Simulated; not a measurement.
# Zn₈Cl₁₅: nudged elastic band, vacancy jump

The calculation used DFT PBE, scalar-relativistic, plane waves, PAW. The runs took a 420 eV cutoff, a Γ-centred 2×2×2 mesh and Gaussian smearing (0.05 eV). No spin polarisation.

5 inner image(s), climbing immediate, force tolerance 0.05 eV/Å, at most 60 iterations, fixed cell. The cell carries a charge of +1 e on a uniform background, with no finite-size correction, so the barrier is rough in so small a cell.

The run took 7 min on 4 threads of Intel(R) Xeon(R) Platinum 8259CL CPU @ 2.50GHz (Skylake/Cascade Lake) (shared host), peak memory 3.6 GiB.

Command:
```bash
dft run input.yaml --threads 4 --pin off --max-ram 9216MiB --backend cpu --events-out ev --progress --plain --runs-dir out
```

Input:
```yaml
crystal:
  lattice:
    - [5.8527458392, -5.8527458392, 0.0]
    - [-5.8527458392, -5.8527458392, 0.0]
    - [0.0, 0.0, -10.1037666094]
  atoms:
    - { symbol: Zn, position: [0.0261443721, 0.5715270034, 0.5467543521] }
    - { symbol: Zn, position: [0.4899735093, 0.5051199551, -0.0078952581] }
    - { symbol: Zn, position: [0.4998426891, -0.0074252904, 0.5016824692] }
    - { symbol: Zn, position: [0.010541093, 0.0007757091, -0.0023348347] }
    - { symbol: Zn, position: [0.6784729966, 0.2238556279, 0.2032456479] }
    - { symbol: Zn, position: [0.2492242909, 0.239458907, 0.7523348347] }
    - { symbol: Zn, position: [0.2574252904, 0.7501573109, 0.2483175308] }
    - { symbol: Zn, position: [0.7448800449, 0.7600264907, 0.7578952581] }
    - { symbol: Cl, position: [0.4816993062, 0.2669015857, 0.8746450532] }
    - { symbol: Cl, position: [0.486262195, 0.763737805, 0.375] }
    - { symbol: Cl, position: [0.9830984143, 0.7683006938, 0.8753549468] }
    - { symbol: Cl, position: [0.7265613835, 0.4655599955, 0.1163471901] }
    - { symbol: Cl, position: [0.2571580058, 0.4699647806, 0.6165622899] }
    - { symbol: Cl, position: [0.2350167411, 0.9860614615, 0.1294477219] }
    - { symbol: Cl, position: [0.7319539897, 0.9841591118, 0.625482102] }
    - { symbol: Cl, position: [0.0174538827, 0.2325461173, 0.875] }
    - { symbol: Cl, position: [0.5188634423, 0.231327369, 0.3800142995] }
    - { symbol: Cl, position: [0.511018033, 0.738981967, 0.875] }
    - { symbol: Cl, position: [0.018672631, 0.7311365577, 0.3699857005] }
    - { symbol: Cl, position: [0.2639385385, 0.0149832589, 0.6205522781] }
    - { symbol: Cl, position: [0.7800352194, -0.0071580058, 0.1334377101] }
    - { symbol: Cl, position: [0.7844400045, 0.5234386165, 0.6336528099] }
    - { symbol: Cl, position: [0.2658408882, 0.5180460103, 0.124517898] }
total_charge: 1
basis:
  ecutwfc: 420
kpoints:
  mp_grid: { grid: [2, 2, 2] }
hamiltonian:
  xc: pbe
scf:
  occupations: { method: gaussian, width: 0.05 }
output:
  forces: true
neb:
  images: 5
  f_tol: 0.05
  max_iterations: 60
  order_check: false
  final_atoms:
    - { symbol: Zn, position: [0.0051199419, 0.5100264657, 0.5078952285] }
    - { symbol: Zn, position: [0.4925746537, 0.5001573641, -0.0016824977] }
    - { symbol: Zn, position: [0.5007757278, -0.0105412172, 0.5023349711] }
    - { symbol: Zn, position: [0.0715270772, -0.0261443955, -0.0467543511] }
    - { symbol: Zn, position: [0.7238556045, 0.3215270772, 0.2967543511] }
    - { symbol: Zn, position: [0.2600264657, 0.2551199419, 0.7421047715] }
    - { symbol: Zn, position: [0.2501573641, 0.7425746537, 0.2516824977] }
    - { symbol: Zn, position: [0.7394587828, 0.7507757278, 0.7476650289] }
    - { symbol: Cl, position: [0.4841591048, 0.2680460315, 0.8745179165] }
    - { symbol: Cl, position: [0.4860614619, 0.7649832209, 0.3705523271] }
    - { symbol: Cl, position: [0.9699647326, 0.7428420345, 0.8834377335] }
    - { symbol: Cl, position: [0.7313273244, 0.4811367212, 0.1199857545] }
    - { symbol: Cl, position: [0.2389819482, 0.4889819482, 0.625] }
    - { symbol: Cl, position: [0.2311367212, 0.9813273244, 0.1300142455] }
    - { symbol: Cl, position: [0.7325461996, 0.9825461996, 0.625] }
    - { symbol: Cl, position: [0.023438638, 0.2155599499, 0.8663471678] }
    - { symbol: Cl, position: [0.4928420345, 0.2199647326, 0.3665622665] }
    - { symbol: Cl, position: [0.5149832209, 0.7360614619, 0.8794476729] }
    - { symbol: Cl, position: [0.0180460315, 0.7341591048, 0.3754820835] }
    - { symbol: Cl, position: [0.268300714, 0.0169015694, 0.6246450392] }
    - { symbol: Cl, position: [0.9655599499, 0.273438638, 0.3836528322] }
    - { symbol: Cl, position: [0.7669015694, 0.518300714, 0.6253549608] }
    - { symbol: Cl, position: [0.26373777, 0.51373777, 0.125] }
  climbing: immediate
```

Output (its end):
```
...
    - { symbol: Zn, position: [0.7290903837106099, 0.7653754791870856, 0.7587454167528752] }
    - { symbol: Cl, position: [0.4827581836669171, 0.26297260718661647, 0.8688653383052855] }
    - { symbol: Cl, position: [0.48196984893808004, 0.7533803356374821, 0.3789000399425107] }
    - { symbol: Cl, position: [0.934232312279373, 0.7726522563006384, 0.9184892410389598] }
    - { symbol: Cl, position: [0.7081711197558447, 0.4904331612028354, 0.12326092107579543] }
    - { symbol: Cl, position: [0.2561747039461295, 0.4708045950815989, 0.6075963338825888] }
    - { symbol: Cl, position: [0.2691981435787473, 0.968312838829578, 0.11728088628735125] }
    - { symbol: Cl, position: [0.7274331113907828, 0.9841376295593349, 0.6229496711158181] }
    - { symbol: Cl, position: [0.024415660505791026, 0.22845164820027575, 0.8722205429810903] }
    - { symbol: Cl, position: [0.486853895695343, 0.21782090042771193, 0.36353635737766027] }
    - { symbol: Cl, position: [0.4890263789075155, 0.7236499476913727, 0.8617244091601162] }
    - { symbol: Cl, position: [0.015767109641454946, 0.7317948134019203, 0.362195009302525] }
    - { symbol: Cl, position: [0.2616998953428799, 0.00926276254677072, 0.6216175056517259] }
    - { symbol: Cl, position: [0.953995742054002, 0.17782255594599022, 0.29757954548168536] }
    - { symbol: Cl, position: [0.791565791202917, 0.5270311756475674, 0.6413697310520792] }
    - { symbol: Cl, position: [0.25147857160101367, 0.5079261411375755, 0.11931371409139074] }
```

The run converged.

Final band:

```tsv
image	s (Å)	ΔE (eV)
0	0.000	0.000
1	0.848	0.047
2	1.697	0.127
3	2.545	0.313
4	3.393	0.557
5	4.341	0.274
6	5.289	0.000
```

Highest image over the start 0.557 eV, over the end 0.557 eV. The order of the saddle wasn't checked, and a path that keeps a symmetry can read too high.

By iteration:

| iteration | largest band force component (eV/Å) | highest image (eV) |
| --- | --- | --- |
| 1 | 8.592 | 2.027 |
| 2 | 4.241 | 1.146 |
| 3 | 2.642 | 0.784 |
| 4 | 1.027 | 0.584 |
| 5 | 0.431 | 0.571 |
| 6 | 0.224 | 0.562 |
| 7 | 0.670 | 0.559 |
| 8 | 0.169 | 0.558 |
| 9 | 0.044 | 0.557 |

Images of the last band (Å, true forces in eV/Å):

```xyz
23
Lattice="5.853 -5.853 0.000 -5.853 -5.853 0.000 0.000 0.000 -10.104" Properties=species:S:1:pos:R:3:forces:R:3 pbc="T T T" image=0 dE_eV=0.0000
Zn   -3.192   -3.498   -5.524   -0.002    0.005   -0.008
Zn   -0.089   -5.824    0.080    0.007    0.000   -0.008
Zn    2.969   -2.882   -5.069    0.010    0.015   -0.011
Zn    0.057   -0.066    0.024    0.004    0.011    0.017
Zn    2.661   -5.281   -2.054   -0.002   -0.005    0.008
Zn    0.057   -2.860   -7.601    0.004   -0.011   -0.017
Zn   -2.884   -5.897   -2.509    0.010   -0.015    0.011
Zn   -0.089   -8.808   -7.658    0.007    0.000    0.008
Cl    1.257   -4.381   -8.837   -0.006    0.009    0.008
Cl   -1.624   -7.316   -3.789   -0.009    0.000    0.000
Cl    1.257  -10.250   -8.844   -0.006   -0.009   -0.008
Cl    1.528   -6.977   -1.176   -0.002    0.009    0.000
Cl   -1.246   -4.256   -6.230   -0.005   -0.004    0.005
Cl   -4.396   -7.147   -1.308    0.009   -0.011   -0.004
Cl   -1.476  -10.044   -6.320    0.000   -0.002    0.003
Cl   -1.259   -1.463   -8.841    0.003    0.000    0.000
Cl    1.683   -4.391   -3.840   -0.010   -0.004    0.008
Cl   -1.334   -7.316   -8.841   -0.004    0.000    0.000
Cl   -4.170   -4.388   -3.738   -0.010    0.004   -0.008
Cl    1.457   -1.632   -6.270    0.009    0.011    0.004
Cl    4.607   -4.523   -1.348   -0.005    0.004   -0.005
Cl    1.528   -7.655   -6.402   -0.002   -0.009    0.000
Cl   -1.476   -4.588   -1.258    0.000    0.002   -0.003
23
Lattice="5.853 -5.853 0.000 -5.853 -5.853 0.000 0.000 0.000 -10.104" Properties=species:S:1:pos:R:3:forces:R:3 pbc="T T T" image=1 dE_eV=0.0467
Zn   -3.177   -3.533   -5.528    0.001    0.001   -0.003
Zn   -0.102   -5.780    0.137   -0.004   -0.009    0.000
Zn    2.957   -2.846   -5.044    0.003   -0.005   -0.002
Zn    0.052   -0.171   -0.074   -0.003    0.005    0.005
Zn    2.570   -5.420   -2.171   -0.002    0.011    0.008
Zn    0.085   -2.847   -7.588    0.001    0.000   -0.003
Zn   -2.807   -5.895   -2.472   -0.007   -0.004   -0.003
Zn   -0.169   -8.823   -7.677    0.010   -0.013   -0.002
Cl    1.296   -4.375   -8.801   -0.001   -0.003   -0.006
Cl   -1.581   -7.296   -3.803   -0.003   -0.009   -0.001
Cl    1.093  -10.178   -9.036    0.017   -0.002    0.025
Cl    1.413   -7.013   -1.164    0.014   -0.002   -0.002
Cl   -1.213   -4.252   -6.220   -0.003   -0.002   -0.004
Cl   -4.185   -7.211   -1.189   -0.016    0.000   -0.011
Cl   -1.524  -10.047   -6.299    0.000   -0.002   -0.002
Cl   -1.251   -1.494   -8.858    0.000    0.002   -0.005
Cl    1.584   -4.270   -3.795   -0.001   -0.011   -0.008
Cl   -1.379   -7.215   -8.743    0.002   -0.005   -0.012
Cl   -4.110   -4.395   -3.706   -0.001   -0.008   -0.006
Cl    1.461   -1.585   -6.261   -0.003   -0.004   -0.008
Cl    4.698   -4.986   -1.799   -0.002    0.067    0.039
Cl    1.520   -7.732   -6.446    0.001    0.004    0.007
Cl   -1.440   -4.530   -1.236   -0.002   -0.009   -0.004
23
Lattice="5.853 -5.853 0.000 -5.853 -5.853 0.000 0.000 0.000 -10.104" Properties=species:S:1:pos:R:3:forces:R:3 pbc="T T T" image=2 dE_eV=0.1269
Zn   -3.179   -3.547   -5.516    0.003   -0.001   -0.009
Zn   -0.112   -5.734    0.153   -0.022   -0.003    0.017
Zn    2.974   -2.822   -5.029    0.013    0.001   -0.009
Zn    0.042   -0.270   -0.155   -0.020    0.001    0.017
Zn    2.551   -5.550   -2.273   -0.033    0.022    0.016
Zn    0.094   -2.845   -7.560    0.005    0.006   -0.008
Zn   -2.771   -5.865   -2.454   -0.015   -0.010    0.006
Zn   -0.220   -8.823   -7.717    0.017   -0.039   -0.016
Cl    1.311   -4.363   -8.779    0.001   -0.002   -0.005
Cl   -1.559   -7.252   -3.818    0.004   -0.016   -0.001
Cl    0.918  -10.112   -9.246   -0.003    0.008    0.021
Cl    1.321   -7.021   -1.168    0.029   -0.007   -0.002
Cl   -1.195   -4.242   -6.180    0.003   -0.003   -0.001
Cl   -4.048   -7.232   -1.118    0.010   -0.004   -0.012
Cl   -1.529  -10.040   -6.293   -0.007   -0.001    0.001
Cl   -1.244   -1.504   -8.840    0.002    0.001   -0.008
Cl    1.587   -4.194   -3.737   -0.006   -0.016    0.003
Cl   -1.396   -7.126   -8.674   -0.006    0.010   -0.016
Cl   -4.097   -4.363   -3.667    0.010   -0.008   -0.010
Cl    1.465   -1.567   -6.242   -0.002   -0.003   -0.007
Cl    4.747   -5.618   -2.151    0.006    0.080    0.022
Cl    1.528   -7.787   -6.512    0.003   -0.005    0.004
Cl   -1.433   -4.472   -1.222    0.006   -0.012   -0.003
23
Lattice="5.853 -5.853 0.000 -5.853 -5.853 0.000 0.000 0.000 -10.104" Properties=species:S:1:pos:R:3:forces:R:3 pbc="T T T" image=3 dE_eV=0.3131
Zn   -3.194   -3.489   -5.447   -0.018   -0.051   -0.045
Zn   -0.098   -5.703    0.104   -0.021   -0.001    0.016
Zn    2.978   -2.813   -5.023    0.031    0.015   -0.027
Zn    0.118   -0.328   -0.129   -0.161   -0.010   -0.220
Zn    2.603   -5.742   -2.488    0.058    0.047    0.106
Zn    0.077   -2.865   -7.525    0.010    0.016   -0.025
Zn   -2.776   -5.824   -2.464    0.001   -0.007   -0.001
Zn   -0.216   -8.780   -7.718    0.007   -0.046   -0.046
Cl    1.296   -4.353   -8.769    0.003   -0.002   -0.004
Cl   -1.566   -7.213   -3.827    0.011   -0.005   -0.010
Cl    0.856  -10.057   -9.333   -0.069   -0.063   -0.055
Cl    1.273   -7.016   -1.224   -0.014   -0.023    0.010
Cl   -1.229   -4.223   -6.132    0.016    0.012    0.001
Cl   -4.002   -7.244   -1.129    0.022   -0.001    0.034
Cl   -1.502  -10.011   -6.286   -0.004   -0.008   -0.002
Cl   -1.226   -1.477   -8.812   -0.012    0.003   -0.022
Cl    1.622   -4.158   -3.684    0.005   -0.028   -0.021
Cl   -1.378   -7.083   -8.684   -0.002    0.008    0.003
Cl   -4.163   -4.355   -3.648    0.025   -0.004   -0.008
Cl    1.471   -1.571   -6.247   -0.006    0.001    0.009
Cl    4.712   -6.317   -2.440    0.107    0.183    0.345
Cl    1.535   -7.747   -6.501   -0.009   -0.033   -0.025
Cl   -1.473   -4.430   -1.208    0.020   -0.003   -0.013
23
Lattice="5.853 -5.853 0.000 -5.853 -5.853 0.000 0.000 0.000 -10.104" Properties=species:S:1:pos:R:3:forces:R:3 pbc="T T T" image=4 dE_eV=0.5571
Zn   -3.173   -3.439   -5.393   -0.006   -0.002   -0.001
Zn   -0.087   -5.715    0.066   -0.004   -0.005    0.003
Zn    2.955   -2.845   -5.019    0.009    0.005   -0.004
Zn    0.386   -0.350    0.208    0.002   -0.003   -0.001
Zn    2.579   -5.853   -2.676   -0.005    0.000    0.000
Zn    0.071   -2.918   -7.493   -0.001   -0.005    0.002
Zn   -2.788   -5.820   -2.487   -0.001    0.002    0.004
Zn   -0.212   -8.747   -7.666    0.003   -0.004   -0.001
Cl    1.286   -4.365   -8.779    0.002    0.003    0.001
Cl   -1.588   -7.230   -3.828    0.002   -0.006    0.002
Cl    0.946   -9.990   -9.280   -0.003    0.003   -0.001
Cl    1.274   -7.015   -1.245    0.004    0.003    0.000
Cl   -1.256   -4.255   -6.139    0.002    0.005    0.003
Cl   -4.092   -7.243   -1.185   -0.002    0.003   -0.001
Cl   -1.502  -10.017   -6.294   -0.001    0.000    0.002
Cl   -1.194   -1.480   -8.813   -0.004    0.003    0.002
Cl    1.575   -4.124   -3.673   -0.006   -0.004    0.001
Cl   -1.373   -7.097   -8.707    0.000    0.006   -0.002
Cl   -4.191   -4.375   -3.660    0.002    0.003   -0.006
Cl    1.477   -1.586   -6.281    0.003    0.002   -0.002
Cl    4.543   -6.624   -3.007    0.005   -0.001   -0.001
Cl    1.548   -7.717   -6.480    0.002   -0.005    0.003
Cl   -1.501   -4.445   -1.206   -0.003   -0.002   -0.003
23
Lattice="5.853 -5.853 0.000 -5.853 -5.853 0.000 0.000 0.000 -10.104" Properties=species:S:1:pos:R:3:forces:R:3 pbc="T T T" image=5 dE_eV=0.2736
Zn   -2.981   -3.134   -5.146    0.142    0.246    0.200
Zn   -0.083   -5.733    0.067   -0.012   -0.002    0.035
Zn    2.972   -2.844   -5.056    0.028    0.026   -0.020
Zn    0.453   -0.357    0.298    0.055    0.005    0.080
Zn    2.478   -5.976   -2.821   -0.079   -0.078   -0.090
Zn    0.065   -2.958   -7.481   -0.010   -0.025    0.029
Zn   -2.806   -5.822   -2.511   -0.019    0.020   -0.009
Zn   -0.156   -8.750   -7.627    0.057    0.013    0.045
Cl    1.289   -4.373   -8.796    0.009    0.008   -0.001
Cl   -1.588   -7.251   -3.823    0.000   -0.009    0.018
Cl    0.983   -9.984   -9.268    0.026    0.023    0.021
Cl    1.317   -7.037   -1.225    0.042   -0.001    0.019
Cl   -1.288   -4.235   -6.140   -0.015    0.034    0.006
Cl   -4.165   -7.231   -1.234   -0.052    0.022   -0.019
Cl   -1.495  -10.033   -6.308    0.003    0.003    0.007
Cl   -1.176   -1.492   -8.817    0.009    0.010    0.010
Cl    1.609   -4.118   -3.659    0.016    0.011    0.026
Cl   -1.350   -7.136   -8.717    0.018   -0.003   -0.005
Cl   -4.176   -4.378   -3.685    0.011    0.005    0.001
Cl    1.481   -1.600   -6.298    0.009    0.006   -0.001
Cl    4.196   -7.099   -3.541   -0.250   -0.341   -0.388
Cl    1.562   -7.681   -6.453    0.003    0.039    0.032
Cl   -1.495   -4.477   -1.215    0.009   -0.011    0.005
23
Lattice="5.853 -5.853 0.000 -5.853 -5.853 0.000 0.000 0.000 -10.104" Properties=species:S:1:pos:R:3:forces:R:3 pbc="T T T" image=6 dE_eV=0.0000
Zn   -2.955   -3.015   -5.132    0.000    0.007    0.008
Zn   -0.044   -5.810    0.017   -0.015    0.010    0.011
Zn    2.993   -2.869   -5.075   -0.011    0.004   -0.017
Zn    0.572   -0.266    0.472   -0.005   -0.002    0.008
Zn    2.355   -6.118   -2.998    0.005   -0.002   -0.008
Zn    0.029   -3.015   -7.498    0.000    0.007   -0.008
Zn   -2.882   -5.810   -2.543    0.015    0.010   -0.011
Zn   -0.066   -8.722   -7.554    0.011    0.004    0.017
Cl    1.265   -4.402   -8.836    0.002    0.000   -0.003
Cl   -1.632   -7.322   -3.744    0.011    0.009    0.004
Cl    1.329  -10.025   -8.926    0.004   -0.005   -0.005
Cl    1.464   -7.096   -1.212    0.004   -0.010   -0.008
Cl   -1.463   -4.261   -6.315    0.000   -0.004    0.000
Cl   -4.391   -7.096   -1.314   -0.004   -0.010    0.008
Cl   -1.463  -10.038   -6.315    0.000    0.003    0.000
Cl   -1.124   -1.399   -8.753    0.009   -0.002    0.000
Cl    1.597   -4.172   -3.704   -0.004   -0.005    0.005
Cl   -1.294   -7.322   -8.886   -0.011    0.009   -0.004
Cl   -4.191   -4.402   -3.794   -0.002    0.000    0.003
Cl    1.471   -1.669   -6.311    0.009   -0.006    0.008
Cl    4.051   -7.252   -3.876   -0.009   -0.002    0.000
Cl    1.455   -7.522   -6.318   -0.009   -0.006   -0.008
Cl   -1.463   -4.550   -1.263    0.000   -0.009    0.000
```